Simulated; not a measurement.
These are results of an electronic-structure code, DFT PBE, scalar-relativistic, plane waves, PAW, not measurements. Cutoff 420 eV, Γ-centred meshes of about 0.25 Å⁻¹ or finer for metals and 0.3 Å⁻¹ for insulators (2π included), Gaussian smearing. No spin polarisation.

A is a structure of SiMo3 on record, a cell as deposited in COD. B is the lowest cell that a search over 32 trial structures found, relaxed at this level.

A.

Space group Pm-3n (No. 223). a = 4.889 Å, b = 4.889 Å, c = 4.889 Å, α = 90.00°, β = 90.00°, γ = 90.00°
```json
{"atom": "Si", "site": "2a", "symmetry": "m-3.", "x": "0.0000", "y": "0.0000", "z": "0.0000"}
{"atom": "Mo", "site": "6c", "symmetry": "-4m.2", "x": "0.2500", "y": "0.0000", "z": "0.5000"}
```

B.

Space group Pm-3n (No. 223). a = 4.906 Å, b = 4.906 Å, c = 4.906 Å, α = 90.00°, β = 90.00°, γ = 90.00°
```
atom  site  symmetry       x       y       z
  Si    2a      m-3. 0.5000  0.5000  0.5000
  Mo    6c     -4m.2  0.0000  0.5000  0.7500
```

Task: Did the search find A's structure, and how do the energies compare once A is relaxed?

Result: A relaxes into the same structure; its volume changes by 1.1 % to 14.76 Å³/atom. The two are level, and the search found it.

Some structure types and database cells were kept out of the candidates from the start, so a known form may be missing.

Of two of the runs behind this (PBE cell relaxation; inputs of 8 atoms), the shorter needed 53 s of wall time and the longer 58 s, on one thread of Intel Xeon at 2.7 GHz. Launch command: `dft run input.yaml --threads 1 --pin off --max-ram 2560MiB --backend cpu --events-out ev --progress --plain --runs-dir out`. The hosts were shared with other jobs. The program was a development build.
